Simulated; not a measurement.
# CoTe2 (Pnnm): further runs on one cell, part 2 of 2

Aim: for CoTe2 (Pnnm) in the cell below, make these runs: zone-centre phonons by finite displacements; elastic constants, atoms relaxed.

DFT PBE+U (U_eff = 3.3 eV on Co 3d), scalar-relativistic, plane waves, PAW.

## 3. Elastic constants, atoms relaxed

File input.yaml:

```yaml
crystal:
  lattice:
    - [5.3790151201, 0.0, 0.0]
    - [0.0, 6.5158978823, 0.0]
    - [0.0, 0.0, 4.0323126699]
  atoms:
    - { symbol: Co, position: [0.0, 0.0, 0.0], spin: 1.55 }
    - { symbol: Co, position: [0.5, 0.5, 0.5], spin: 1.55 }
    - { symbol: Te, position: [0.2135272674, 0.3692185726, 0.0] }
    - { symbol: Te, position: [0.2864727326, 0.8692185726, 0.5] }
    - { symbol: Te, position: [0.7864727326, 0.6307814274, 0.0] }
    - { symbol: Te, position: [0.7135272674, 0.1307814274, 0.5] }
basis:
  ecutwfc: 420
  ecutrho_ratio: 4
kpoints:
  mp_grid: { grid: [6, 4, 6] }
hamiltonian:
  xc: pbe
  hubbard: { sites: [{ species: Co, l: d, u_eff: 3.3 }] }
scf:
  occupations: { method: gaussian, width: 0.05 }
  lower_state_search: "off"
output:
  forces: true
  stress: true
  eigenvalues: true
  populations: true
  hubbard: { sites: [{ species: Co, l: d }] }
magnetization:
  spin_polarized: true
elastic:
  mode: relaxed_ion
  stencil: two_point
checkpoint:
  read: start.run
  write: ck
  compress: false
  write_wavefunctions: false
  write_every: 100000
```

It reads its starting density from start.run, saved by an earlier run on this cell.

Command:

```
dft run input.yaml --threads 8 --pin off --max-ram 22528MiB --backend cpu --events-out ev --progress --plain --runs-dir out
```

Log:

```text
Warning: RAYON_NUM_THREADS=8 ignored (pool sized by the plan → 8); use --threads N
Co: projections on atomic orbitals take those of the free atom [Ne] 3s2 3p6 3d7 4s2, of charge +0.00 (hamiltonian.pseudopotentials.projection_atoms); the dataset's partial waves leave at most 1.4e-6 of an orbital's norm unspanned inside its sphere
Te: projections on atomic orbitals take those of the free atom [Kr] 4d10 5s2 5p4, of charge +0.00 (hamiltonian.pseudopotentials.projection_atoms); the dataset's partial waves leave at most 7.8e-6 of an orbital's norm unspanned inside its sphere
Engine: dft, x86_64-unknown-linux-gnu
Pseudopotentials: kind: paw
Pseudopotential: Co, paw, valence charge 17, recommended cutoff 420 eV (normal), Co.paw
Pseudopotential: Te, paw, valence charge 16, recommended cutoff 420 eV (normal), Te.paw
Functional definition: PBE
  parameter kappa = 0.804
  parameter beta = 0.06672455060314922
  exchange = pbe_x(kappa = kappa, mu = beta*pi^2/3)
  correlation = pbe_c(beta = beta)
Crystal: 6 atoms, lattice volume = 141.329 Å³
Basis set: ecut = 420 eV, 2757 PW (Γ), exchange–correlation on 80×90×60 points (8 copies of the dense FFT grid, shifted against one another)
Bands: 61, of which v1, the nominal top of the filled ones, is band 49 counted from 1 (48 counted from 0)
Symmetry: 8 space group operations
Space group: Pnnm (ITA 58), of the structure as read, at distance tolerance 5.2e-5 Å
Magnetic group: BNS 58.393 (UNI 491), of the structure as read, at distance tolerance 5.2e-5 Å
k-points: 48 of 144
Non-local potential: Co, projectors of the file, l = 0: 3, l = 1: 2, l = 2: 3, l = 3: 1
Non-local potential: Te, projectors of the file, l = 0: 2, l = 1: 2, l = 2: 2, l = 3: 2
PAW form: soft (Blöchl's): semilocal exchange-correlation on the pseudo side does not see the compensation charge
PAW one-centre angular grid: Co, 590 points (default); XC on 64 Gauss nodes
PAW one-centre angular grid: Te, 590 points (default); XC on 64 Gauss nodes
Initial density: read from a saved state, or passed on in memory by an earlier SCF of this step, an earlier step, the calling program or the single point that the run made first
Starting moments: Σ|m| = 3.1 μB on 2 of 6 sites; this step starts from the density that it was given
Initial wavefunctions: pseudopotential atomic-orbital guess
Functional: x = pbe(κ = 0.804, μ = 0.2195149727645171), c = pbe(β = 0.06672455060314922)
iter 1 solved again at ethr=1.68e-7 eV; its pass at ethr=3.10e-3 eV (dr2=1.65e-4 eV) is discarded
SCF iter   1: F=—  HF=-38169.541467 eV  |F-HF|=—  |Δ(HF+E_count)|=         —  Δρ=7.83e-7 (↑7.83e-7 ↓7.32e-7)  dr2=1.75e-9  dr2_m=5.26e-11  M=2.000 μB ∫|m|=3.684 μB  β_m=0.30  ethr=1.68e-7  ⟨swp⟩=3.9  Hψ=38515  notcnv=0
eigensolver tolerance schedule: the retry pair's looser diagonalisation over-reported the residual by 94247.03 of it (diagonalisation noise at an unbounded share of the residual, at the tolerance the schedule requests for it); recorded, not acted on — ethr = c·dr2/N_el stays at c = 1.0e-1
preconditioner: auto → Kerker (q_TF=auto, 2.567 Å⁻¹)  [metal: Δε(μ)=0.049 eV  Ē_g=8.672 eV  σ=0.050 eV  W_gap=0.49  n_scr=42 (ndim 8)  ℏωp=20.2 eV  f_vac=0.009  D(μ)=1.91/eV (n_scr^D=10)]
spin=Collinear: Kerker preconditioning applied to the charge; magnetization (m = ρ↑ − ρ↓) channel mixes plain (no charge-response kernel on spin).
SCF iter   2: F=—  HF=-38169.541466 eV  |F-HF|=—  |Δ(HF+E_count)|=   8.93e-7  Δρ=3.61e-7 (↑3.61e-7 ↓3.41e-7)  dr2=3.27e-10  dr2_m=3.05e-11  M=2.000 μB ∫|m|=3.684 μB  β_m=0.27  ethr=1.78e-12  ⟨swp⟩=4.0  Hψ=16654  notcnv=0
SCF iter   3: F=—  HF=-38169.541466 eV  |F-HF|=—  |Δ(HF+E_count)|=  3.64e-11  Δρ=2.64e-7 (↑1.95e-7 ↓2.64e-7)  dr2=1.53e-10  dr2_m=2.53e-11  M=2.000 μB ∫|m|=3.684 μB  β_m=0.63  ethr=3.34e-13 (applied; sched 1.00e-12)  ⟨swp⟩=2.2  Hψ=6757  notcnv=0
SCF iter   4: F=—  HF=-38169.541466 eV  |F-HF|=—  |Δ(HF+E_count)|=  5.09e-11  Δρ=2.86e-7 (↑2.75e-7 ↓2.86e-7)  dr2=2.45e-10  dr2_m=1.30e-11  M=2.000 μB ∫|m|=3.684 μB  β_m=0.68  ethr=1.56e-13 (applied; sched 1.00e-12)  ⟨swp⟩=2.0  Hψ=9789  notcnv=0
SCF iter   5: F=—  HF=-38169.541466 eV  |F-HF|=—  |Δ(HF+E_count)|=  1.31e-10  Δρ=1.15e-7 (↑9.79e-8 ↓1.15e-7)  dr2=3.67e-11  dr2_m=3.72e-12  M=2.000 μB ∫|m|=3.684 μB  β_m=0.84  ethr=2.50e-13 (applied; sched 1.00e-12)  ⟨swp⟩=2.0  Hψ=9789  notcnv=0
SCF iter   6: F=—  HF=-38169.541466 eV  |F-HF|=—  |Δ(HF+E_count)|=  5.82e-11  Δρ=1.93e-7 (↑1.93e-7 ↓1.46e-7)  dr2=8.55e-11  dr2_m=1.88e-12  M=2.000 μB ∫|m|=3.684 μB  β_m=0.92  ethr=3.75e-14 (applied; sched 1.00e-12)  ⟨swp⟩=2.0  Hψ=10561  notcnv=0
SCF iter   7: F=—  HF=-38169.541466 eV  |F-HF|=—  |Δ(HF+E_count)|=  1.46e-11  Δρ=1.19e-7 (↑1.19e-7 ↓9.06e-8)  dr2=3.90e-11  dr2_m=8.72e-13  M=2.000 μB ∫|m|=3.684 μB  β_m=0.96  ethr=8.73e-14 (applied; sched 1.00e-12)  ⟨swp⟩=1.0  Hψ=5860  notcnv=0
SCF iter   8: F=—  HF=-38169.541466 eV  |F-HF|=—  |Δ(HF+E_count)|=    0.00e0  Δρ=5.15e-8 (↑5.15e-8 ↓4.86e-8)  dr2=1.35e-11  dr2_m=2.75e-13  M=2.000 μB ∫|m|=3.684 μB  β_m=0.98  ethr=3.98e-14 (applied; sched 1.00e-12)  ⟨swp⟩=2.9  Hψ=10867  notcnv=0
SCF iter   9: F=—  HF=-38169.541466 eV  |F-HF|=—  |Δ(HF+E_count)|=  7.28e-12  Δρ=1.41e-8 (↑1.14e-8 ↓1.41e-8)  dr2=5.69e-13  dr2_m=5.30e-15  M=2.000 μB ∫|m|=3.684 μB  β_m=0.99  ethr=1.38e-14 (applied; sched 1.00e-12)  ⟨swp⟩=2.0  Hψ=9785  notcnv=0
SCF iter  10: F=—  HF=-38169.541466 eV  |F-HF|=—  |Δ(HF+E_count)|=  7.28e-12  Δρ=5.78e-9 (↑4.01e-9 ↓5.78e-9)  dr2=1.04e-13  dr2_m=1.59e-15  M=2.000 μB ∫|m|=3.684 μB  β_m=1.00  ethr=5.81e-16 (applied; sched 1.00e-12)  ⟨swp⟩=2.0  Hψ=9196  notcnv=0
SCF iter  11: F=-38169.541466 eV  HF=-38169.541466 eV  |F-HF|=7.28e-12  |Δ(HF+E_count)|=  7.28e-12  Δρ=6.44e-10 (↑5.62e-10 ↓6.44e-10)  dr2=1.27e-15  dr2_m=8.19e-17  M=2.000 μB ∫|m|=3.684 μB  ethr=1.00e-12  ⟨swp⟩=3.5  Hψ=14255  notcnv=0
SCF 1 converged in 11 iterations: F = -38169.541466 eV  dr2 = 1.27e-15
relax step   1: F+E_penalty+E_count = -38169.54146570 eV  Δ(F+E_penalty+E_count) = +0.000e0 eV  max|allowed force component| = 5.552e-5 eV/Å  Δτ_max = 0.0000 Å  (11 SCF iters, accepted)
[... from here on, the SCF cycles and remarks between the steps are left out, and one step in 2 is shown ...]
relax step   2: F+E_penalty+E_count = -38169.54146570 eV  Δ(F+E_penalty+E_count) = -3.347e-10 eV  max|allowed force component| = 4.383e-5 eV/Å  Δτ_max = 0.0000 Å  (12 SCF iters, accepted)
relax step   2: F+E_penalty+E_count = -38169.54124940 eV  Δ(F+E_penalty+E_count) = -3.920e-5 eV  max|allowed force component| = 3.947e-5 eV/Å  Δτ_max = 0.0015 Å  (13 SCF iters, accepted)
relax step   2: F+E_penalty+E_count = -38169.54131408 eV  Δ(F+E_penalty+E_count) = -3.884e-5 eV  max|allowed force component| = 1.775e-4 eV/Å  Δτ_max = 0.0014 Å  (13 SCF iters, accepted)
relax step   1: F+E_penalty+E_count = -38169.54127325 eV  Δ(F+E_penalty+E_count) = +0.000e0 eV  max|allowed force component| = 6.666e-3 eV/Å  Δτ_max = 0.0000 Å  (16 SCF iters, accepted)
relax step   1: F+E_penalty+E_count = -38169.54132986 eV  Δ(F+E_penalty+E_count) = +0.000e0 eV  max|allowed force component| = 6.658e-3 eV/Å  Δτ_max = 0.0000 Å  (17 SCF iters, accepted)
relax step   3: F+E_penalty+E_count = -38169.54134268 eV  Δ(F+E_penalty+E_count) = -1.324e-9 eV  max|allowed force component| = 1.409e-6 eV/Å  Δτ_max = 0.0000 Å  (9 SCF iters, accepted)
relax step   2: F+E_penalty+E_count = -38169.54131931 eV  Δ(F+E_penalty+E_count) = -9.593e-7 eV  max|allowed force component| = 1.723e-5 eV/Å  Δτ_max = 0.0003 Å  (12 SCF iters, accepted)
relax step   2: F+E_penalty+E_count = -38169.54126416 eV  Δ(F+E_penalty+E_count) = -7.507e-7 eV  max|allowed force component| = 5.203e-4 eV/Å  Δτ_max = 0.0003 Å  (12 SCF iters, accepted)
relax step   4: F+E_penalty+E_count = -38169.54126424 eV  Δ(F+E_penalty+E_count) = -1.342e-8 eV  max|allowed force component| = 2.314e-6 eV/Å  Δτ_max = 0.0000 Å  (9 SCF iters, accepted)
relax step   2: F+E_penalty+E_count = -38169.54142336 eV  Δ(F+E_penalty+E_count) = -2.234e-6 eV  max|allowed force component| = 4.952e-5 eV/Å  Δτ_max = 0.0006 Å  (12 SCF iters, accepted)
relax step   2: F+E_penalty+E_count = -38169.54142336 eV  Δ(F+E_penalty+E_count) = -2.234e-6 eV  max|allowed force component| = 4.952e-5 eV/Å  Δτ_max = 0.0006 Å  (12 SCF iters, accepted)
relax step   2: F+E_penalty+E_count = -38169.54144607 eV  Δ(F+E_penalty+E_count) = -4.952e-6 eV  max|allowed force component| = 1.182e-3 eV/Å  Δτ_max = 0.0010 Å  (14 SCF iters, accepted)
relax step   4: F+E_penalty+E_count = -38169.54144667 eV  Δ(F+E_penalty+E_count) = -1.339e-9 eV  max|allowed force component| = 1.863e-5 eV/Å  Δτ_max = 0.0000 Å  (9 SCF iters, accepted)
relax step   2: F+E_penalty+E_count = -38169.54144607 eV  Δ(F+E_penalty+E_count) = -4.952e-6 eV  max|allowed force component| = 1.182e-3 eV/Å  Δτ_max = 0.0010 Å  (14 SCF iters, accepted)
relax step   4: F+E_penalty+E_count = -38169.54144667 eV  Δ(F+E_penalty+E_count) = -1.317e-9 eV  max|allowed force component| = 1.863e-5 eV/Å  Δτ_max = 0.0000 Å  (9 SCF iters, accepted)
relax step   2: F+E_penalty+E_count = -38169.54129834 eV  Δ(F+E_penalty+E_count) = +1.001e-4 eV  max|allowed force component| = 2.205e-2 eV/Å  Δτ_max = 0.0027 Å  (18 SCF iters, rejected (line search))
relax step   4: F+E_penalty+E_count = -38169.54141019 eV  Δ(F+E_penalty+E_count) = -8.765e-6 eV  max|allowed force component| = 1.989e-4 eV/Å  Δτ_max = 0.0010 Å  (16 SCF iters, accepted)
relax step   6: F+E_penalty+E_count = -38169.54141020 eV  Δ(F+E_penalty+E_count) = -1.884e-9 eV  max|allowed force component| = 3.606e-6 eV/Å  Δτ_max = 0.0000 Å  (8 SCF iters, accepted)
relax step   2: F+E_penalty+E_count = -38169.54129834 eV  Δ(F+E_penalty+E_count) = +1.001e-4 eV  max|allowed force component| = 2.205e-2 eV/Å  Δτ_max = 0.0027 Å  (18 SCF iters, rejected (line search))
relax step   4: F+E_penalty+E_count = -38169.54141019 eV  Δ(F+E_penalty+E_count) = -8.765e-6 eV  max|allowed force component| = 1.990e-4 eV/Å  Δτ_max = 0.0010 Å  (17 SCF iters, accepted)
relax step   6: F+E_penalty+E_count = -38169.54141020 eV  Δ(F+E_penalty+E_count) = -1.877e-9 eV  max|allowed force component| = 3.605e-6 eV/Å  Δτ_max = 0.0000 Å  (8 SCF iters, accepted)
[... 2 lines left out ...]
spin=Collinear: Kerker preconditioning applied to the charge; magnetization (m = ρ↑ − ρ↓) channel mixes plain (no charge-response kernel on spin).
[... 1 line left out ...]
SCF 55 converged in 2 iterations: F = -38169.541410 eV  dr2 = 4.32e-14
SCF converged after 10 iterations
Magnetization: 2.0000 μB (50.0000 up, 48.0000 down)
Absolute magnetization: 3.6893 μB (∫|ρ↑−ρ↓|, with the PAW one-centre terms)
Spin contamination: 0.6118 ħ² per cell (⟨S²⟩ above its minimum at these occupations)
Per-site moments (μB) at R_I (Å): [(1.405326476371701, 1.0996793184905282), (1.4053264763717015, 1.0996793184905282), (-0.10880364263572558, 1.0996793184905285), (-0.10880364263572509, 1.0996793184905285), (-0.10880364263572494, 1.0996793184905282), (-0.10880364263572517, 1.0996793184905282)]
Free energy (F): -38169.541466 eV
Harris-Foulkes:  -38169.541466 eV  (|F-HF|=0.00e0)
Internal energy: -38169.539081 eV  (E = F + TS)
E sigma→0 (E₀):  -38169.540273 eV
Entropy (-TS):   -0.002385 eV (-0.397 meV/atom)
Fermi energy:    11.773517 eV
--- Per-component energies (eV) ---
  E_band       = -1591.950468
  E_kinetic    = 1625.868453
  E_local      = -12104.162818  (includes V_loc(G=0)·N_el)
  E_nonlocal   = -311.278157
  E_hartree    = 6280.058610
  E_xc         = -811.938149
  E_vxc        = -822.739039  (∫ρ·V_xc dr)
  E_hubbard    = 2.628432  (on-site DFT+U / exact-exchange correction)
  E_vhub       = -20.944213  (the Hubbard potential's part of the band-sum identity)
  E_paw        = -21693.036695  (= ΣΔE_a)
  E_vpaw       = -2518.811358  (= ΣTr[D̂ρ^β])
  E_aug_tail   = -0.000553  (compensation charges beyond the density's cutoff)
  E_ewald      = -11157.678204
  E_smearing   = -0.002385  (= −TS)
  E_closure    = 0.000000  (closes the sum)
  Σ components = -38169.541466   (vs F -38169.541466, Δ=0.00e0)
--- Forces (eV/Å), atoms counted from 1 ---
  atom   1  Co     0.00000000     0.00000000    -0.00000000
  atom   2  Co     0.00000000     0.00000000     0.00000000
  atom   3  Te    -0.00003216     0.00004391     0.00000000
  atom   4  Te     0.00003216     0.00004391    -0.00000000
  atom   5  Te     0.00003216    -0.00004391    -0.00000000
  atom   6  Te    -0.00003216    -0.00004391     0.00000000
  max |Σ_I F_I| component: 7.89e-31 eV/Å
--- Stress (GPa, compression-positive) ---
        0.010615      -0.000000      -0.000000
       -0.000000       0.010904      -0.000000
       -0.000000      -0.000000      -0.015751
  P = ⅓ Tr σ = 0.0019 GPa (0.019 kbar)
--- Band table (eV; the first three rows and the last of 96) ---
[... 4 lines left out ...]
Occupation matrices written to <dir>
--- Elastic constants: 6 strain directions × 2 members + reference (group order 8) ---
  dense FFT box of the reference and of every strained cell: 40×45×30
  strains applied: 11, 22, 33, 23, 13, 12; error gains: componentwise 1.00 (the most a stress slope's error grows in a printed constant), spectral 1.00 (1 for all six strains in a standard setting)
  reference relaxed by the batch: 2 steps; max|allowed force component| 5.55e-5 eV/Å at the deck's positions, 4.38e-5 at the last accepted step, 4.39e-5 by the solve of record
  largest displacement 1.4e-5 Å; the constants are those of the deck's cell at these positions:
  atoms:
    - { symbol: Co, position: [0.0, -4.3331605382951516e-23, 0.0] }
    - { symbol: Co, position: [0.5000000000000001, 0.5, 0.5000000000000001] }
    - { symbol: Te, position: [0.21352727517953227, 0.36921642456981285, -1.9268179501048252e-22] }
    - { symbol: Te, position: [0.28647272482046776, 0.8692164245698129, 0.5000000000000001] }
    - { symbol: Te, position: [0.7864727248204678, 0.630783575430187, 1.9268179501048252e-22] }
    - { symbol: Te, position: [0.7135272751795324, 0.13078357543018718, 0.5000000000000001] }
  C = ∂σ_k/∂η_j (tension-positive GPa; Voigt order 11 22 33 23 13 12):
       106.897     46.109     26.781     -0.000      0.000     -0.000
        46.174     93.811     28.409     -0.000     -0.000      0.000
        26.792     28.256    102.029     -0.000     -0.000      0.000
         0.000      0.000      0.000     28.641      0.000     -0.000
         0.000     -0.000      0.000      0.000     14.513      0.000
         0.000     -0.000      0.000      0.000     -0.000     34.712
  reference stress σ⁰ (GPa):     -0.011     -0.011      0.016      0.000      0.000      0.000
  C* (energy form; C + prestress term) asymmetry max|C*_kj − C*_jk| = 1.260e-1 GPa — a small one proves nothing (zero by symmetry where the batch's group is 432, −43m or m−3m); a large one is finite-difference/SCF noise where every solve meets its electron count
  moduli (Voigt/Reuss/Hill, GPa): K = 56.14/55.76/55.95   G = 29.00/25.64/27.32   E = 70.50   ν = 0.290
  mechanically stable: yes (min eigenvalue of sym C = 14.51 GPa)
  the stresses are not corrected for the forces that the relaxations left standing (`elastic.f_tol`)
  strain η (Voigt 11):  stress-route row diagonal C_11 = 106.90 GPa, energy-path curvature d²(F+E_count+ΔE)/dδ²/Ω₀ = 106.68 GPa
         δ    σ_11 (GPa)             F (eV)   n_scf  n_hpsi   n_pw
    -2.000e-3      -0.2250      -38169.5412494       2   43867   2780   relax 2 steps, max|allowed force component| 3.95e-5 eV/Å
     2.000e-3       0.2026      -38169.5413141       2   43804   2800   relax 3 steps, max|allowed force component| 1.47e-6 eV/Å
  strain η (Voigt 22):  stress-route row diagonal C_22 = 93.81 GPa, energy-path curvature d²(F+E_count+ΔE)/dδ²/Ω₀ = 93.71 GPa
         δ    σ_22 (GPa)             F (eV)   n_scf  n_hpsi   n_pw
    -2.000e-3      -0.1994      -38169.5412860       2   43784   2792   relax 2 steps, max|allowed force component| 4.07e-5 eV/Å
     2.000e-3       0.1759      -38169.5413427       2   43804   2800   relax 3 steps, max|allowed force component| 1.41e-6 eV/Å
  strain η (Voigt 33):  stress-route row diagonal C_33 = 102.03 GPa, energy-path curvature d²(F+E_count+ΔE)/dδ²/Ω₀ = 102.05 GPa
         δ    σ_33 (GPa)             F (eV)   n_scf  n_hpsi   n_pw
    -2.000e-3      -0.1901      -38169.5413193       2   42906   2784   relax 2 steps, max|allowed force component| 1.72e-5 eV/Å
     2.000e-3       0.2181      -38169.5412642       2   42993   2792   relax 4 steps, max|allowed force component| 2.31e-6 eV/Å
  strain η (Voigt 23):  stress-route row diagonal C_44 = 28.64 GPa, energy-path curvature d²(F+E_count+ΔE)/dδ²/Ω₀ = 28.65 GPa
         δ    σ_23 (GPa)             F (eV)   n_scf  n_hpsi   n_pw
    -2.000e-3      -0.0573      -38169.5414234       2   50820   2796   relax 2 steps, max|allowed force component| 4.95e-5 eV/Å
     2.000e-3       0.0573      -38169.5414234       2   50821   2796   relax 2 steps, max|allowed force component| 4.95e-5 eV/Å
  strain η (Voigt 13):  stress-route row diagonal C_55 = 14.51 GPa, energy-path curvature d²(F+E_count+ΔE)/dδ²/Ω₀ = 14.40 GPa
         δ    σ_13 (GPa)             F (eV)   n_scf  n_hpsi   n_pw
    -2.000e-3      -0.0290      -38169.5414467       2   54735   2792   relax 4 steps, max|allowed force component| 1.86e-5 eV/Å
     2.000e-3       0.0290      -38169.5414467       2   54747   2792   relax 4 steps, max|allowed force component| 1.86e-5 eV/Å
  strain η (Voigt 12):  stress-route row diagonal C_66 = 34.71 GPa, energy-path curvature d²(F+E_count+ΔE)/dδ²/Ω₀ = 34.69 GPa
         δ    σ_12 (GPa)             F (eV)   n_scf  n_hpsi   n_pw
    -2.000e-3      -0.0694      -38169.5414102       2   51116   2796   relax 6 steps, max|allowed force component| 3.61e-6 eV/Å
     2.000e-3       0.0694      -38169.5414102       2   51149   2796   relax 6 steps, max|allowed force component| 3.60e-6 eV/Å
--- Löwdin populations: 6 sites ---
  site symbol       q [e]    m [muB]
     0     Co     16.5972     1.4200
     1     Co     16.5972     1.4200
     2     Te     16.0561    -0.2035
     3     Te     16.0561    -0.2035
     4     Te     16.0561    -0.2035
     5     Te     16.0561    -0.2035
  spilling = 0.005931 (of n_electrons = 98.000000)
--- Occupation matrices: 2 shells (run DFT+U table (all-electron-ortho-atomic); ε = 4.53e-6) ---
  Co0 d_3D: site group C2h (2/m)
  Co0 d_3D up     Tr n = 4.6771  λ = 0.892 0.897 0.956 0.962 0.971  [z2 0.35 (Eg 0.98) Ag(1.00) | xz 0.81 (Eg 1.00) Bg(1.00) | yz 0.81 (T2g 1.00) Bg(1.00) | x2-y2 0.64 (T2g 0.99) Ag(1.00) | z2 0.62 (T2g 0.98) Ag(1.00)]
  Co0 d_3D dn     Tr n = 3.2626  λ = 0.207 0.227 0.929 0.935 0.965  [xz 0.81 (Eg 1.00) Bg(1.00) | xy 0.46 (Eg 1.00) Ag(1.00) | x2-y2 0.67 (T2g 1.00) Ag(1.00) | yz 0.81 (T2g 1.00) Bg(1.00) | z2 0.73 (T2g 1.00) Ag(1.00)]
  Co1 d_3D: site group C2h (2/m)
  Co1 d_3D up     Tr n = 4.6771  λ = 0.892 0.897 0.956 0.962 0.971  [z2 0.35 (Eg 0.98) Ag(1.00) | xz 0.81 (Eg 1.00) Bg(1.00) | yz 0.81 (T2g 1.00) Bg(1.00) | x2-y2 0.64 (T2g 0.99) Ag(1.00) | z2 0.62 (T2g 0.98) Ag(1.00)]
  Co1 d_3D dn     Tr n = 3.2626  λ = 0.207 0.227 0.929 0.935 0.965  [xz 0.81 (Eg 1.00) Bg(1.00) | xy 0.46 (Eg 1.00) Ag(1.00) | x2-y2 0.67 (T2g 1.00) Ag(1.00) | yz 0.81 (T2g 1.00) Bg(1.00) | z2 0.73 (T2g 1.00) Ag(1.00)]
  Tr n, λ and their labels are of the run-group-symmetrised matrices; stabiliser: 8 of 16 elements of G0×{1,Θ} (closed), max defect 2.7e-15 at τ = 9.6e-7
```

Run time: 10 min. Hardware: 8 threads of Intel Xeon at 2.70GHz, shared host; peak memory 1.7 GiB.

In short: volume 23.555 Å³/atom, pressure 0.00 GPa, metallic, moments in the atoms' spheres Co 1.41; Te -0.11 μB.

## 4. Summary of results

What follows sums up all 2 parts.

| quantity | value |
| --- | --- |
| highest mode at Γ | 201 cm⁻¹ |

**Reading.** No mode at Γ is clearly imaginary; other wave vectors weren't tested. With a Hubbard U or exact exchange the result depends on the state in which the open shell ends, and a lower one can't be excluded. Spin–orbit coupling is left out, though the cell holds Te; it can open a gap where p bands cross.
